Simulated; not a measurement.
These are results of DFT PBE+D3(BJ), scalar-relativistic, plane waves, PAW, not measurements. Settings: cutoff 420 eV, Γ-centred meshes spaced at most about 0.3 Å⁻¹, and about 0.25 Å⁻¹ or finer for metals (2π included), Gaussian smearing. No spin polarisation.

These are static total energies at zero pressure.

Compare these two cells of RbSb₂, each relaxed at this level.

A.

Space group R-3m:H (No. 166). a = 4.670 Å, b = 4.670 Å, c = 19.559 Å, α = 90.00°, β = 90.00°, γ = 120.00°
```csv
atom,site,symmetry,x,y,z
Rb,3b,-3m,0.6667,0.3333,0.8333
Sb,6c,3m,0.0000,0.0000,0.6968
```

B.

Space group P6_3mc (No. 186). a = 4.721 Å, b = 4.721 Å, c = 12.584 Å, α = 90.00°, β = 90.00°, γ = 120.00°
```
atom  site  symmetry       x       y       z
  Rb    2b       3m.  0.6667  0.3333  0.1281
  Sb    2b       3m.  0.3333  0.6667  0.9311
  Sb    2a       3m.  0.0000  0.0000  0.3417
```

Problem. Which form is favoured at zero pressure, and by what margin per atom?

Solution. B is lower, by 8 meV/atom. A has space group R-3m (No. 166), 41.0 Å³/atom and no gap on its mesh; B has space group P6_3mc (No. 186), 40.5 Å³/atom and no gap. Counting Sb atoms around Rb (those within 1.25 times the shortest such distance or 1.15 times the sum of covalent radii; a plus sign parts nearer from farther groups), A has Rb 8 and B has Rb 7+3. A and B both hold Sb–Sb nets. Both come from invented guesses. The lowest form computed isn't among them: it has space group C2/m (No. 12), 39.4 Å³/atom, is reached from a Materials Project cell and lies 96 meV/atom below the best shown.

The k mesh leaves some 4 meV/atom of noise in the energy of each metallic cell. These runs have no spin–orbit coupling, which can matter for Sb. Cells relaxed within their symmetry can be saddle points. Some types were kept out of the candidates beforehand, so the set may lack a known form.
